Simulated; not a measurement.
**EuCd2P2**

Computed with an electronic-structure code (plane waves, PAW, 420 eV cutoff): PBE, scalar-relativistic, collinear spin, 8×8×4 k-mesh, Gaussian smearing of 0.05 eV. The datasets are the program's generated set soft_2.

```
Cd Eu P
1.0
     4.36092    0.00000    0.00000
    -2.18046    3.77667    0.00000
     0.00000    0.00000    7.08922
Cd Eu P
2 1 2
Direct
  0.66667 0.33333 0.36079
  0.33333 0.66667 0.63921
  0.00000 0.00000 0.00000
  0.66667 0.33333 0.75641
  0.33333 0.66667 0.24359
```

The chain of runs began from a structure of the Materials Project database, expanded in volume; all values here are this work's own. Such entries can be computed or ordered models and not known phases.

The geometry is fixed. Moments are started on Eu in several ways. q is the propagation vector of an order in a doubled cell, in units of this cell's reciprocal vectors; doubled cells take an equivalent mesh or are counted from a ferromagnetic run in the same cell, unless said otherwise. Energies count from the first row, the state in which the cell was relaxed.

The starts:
- ferromagnetic
- no spin polarisation
- antiparallel, q = (0, 0, 1/2)
- antiparallel, q = (0, 1/2, 0)
- antiparallel, q = (0, 1/2, 1/2)

Q: Which start ends lowest?

A: Lowest: ferromagnetic, though «antiparallel, q = (0, 0, 1/2)» lies within 0.6 meV/atom, too near to part.

```
                          start  largest typed moment (μB)  ΔE (meV/atom)  gap on the mesh (eV)  P (GPa)  final spin moments (μB)
                  ferromagnetic                       7.00            0.0                 metal      0.0                  Eu 6.77
           no spin polarisation                       0.00         1437.8                 metal     -1.7                     none
  antiparallel, q = (0, 0, 1/2)                       7.00            0.6                 metal      0.0           Eu 6.77, -6.77
  antiparallel, q = (0, 1/2, 0)                       7.00            2.8                 metal      0.1           Eu 6.76, -6.76
antiparallel, q = (0, 1/2, 1/2)                       7.00            2.7                 metal      0.0           Eu 6.76, -6.76
```

The program noted a lower state or an instability beside: antiparallel, q = (0, 1/2, 0); antiparallel, q = (0, 1/2, 1/2). The lower rows of the table may be what it saw.

The atoms aren't at rest in: no spin polarisation (forces up to 0.26 eV/Å), so relaxing would lower that row.

The row without spin polarisation prices the pairing of the open shell's electrons, not a magnetic ordering energy.

Only orders that fit these small cells were tried, so the real crystal's order may be another.

Hund's first rule gives Eu²⁺ with 7 f electrons 7 unpaired spins, a spin moment of 7 μB; the run has 6.77 μB on Eu (atomic spheres) and 6.90 f electrons on orthogonalised orbitals. The moment is close to the ion's, so in this run the shell is localised and nearly fully polarised.

Semilocal functionals without a Hubbard U often give a metal, as here, for f-electron compounds that are insulators. No spin–orbit coupling, a notable omission for heavy elements. Site moments are of spin, integrated over atomic spheres.

The open shells may stand above their lowest state.

Cost: 7 of the runs behind this (inputs of 5 to 10 atoms) took 8.1 s to 2.3 min of wall time each (median 42 s), on 4 threads of Arm Neoverse V1. Of these: PBE single point (5 runs, 5 to 10 atoms), 8.1 s to 2.3 min each; PBE cell relaxation (5 atoms), 51 s. Launch command: `dft run input.yaml --threads 4 --pin off --max-ram 7168MiB --backend cpu --events-out ev --progress --plain --runs-dir out`. Each time covers all that its run computed. The hosts were shared, so the times are rough. The program was a development build.
